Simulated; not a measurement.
Runs of the program on Ta. It takes space group Im-3m (No. 229, cubic). Conventional cell: a = 3.303 Å, b = 3.303 Å, c = 3.303 Å, α = 90.00°, β = 90.00°, γ = 90.00°. Ta (site symmetry m-3m) has 8 Ta at 2.86 Å as nearest neighbours.

```tsv
level	pressure (GPa)
r2SCAN	-0.1
PBEsol	-4.4
LDA	-9.5
PBE	(a)
```

Alike in all rows: task band structure; potentials or basis all-electron LAPW, scalar-relativistic; no spin polarisation; cell as given; k mesh 11 × 11 × 11; cutoff (eV) 262; smearing fermi-dirac 0.05 eV; basis error allowed 0.001 eV/atom.

Task: Estimate the missing entries.

Result: (a) 2.5.

Cost: 4 timed runs behind this took 6.8 to 10 s of wall time each, on one thread of Arm Neoverse V2. The hosts were shared, and the program was a development build.
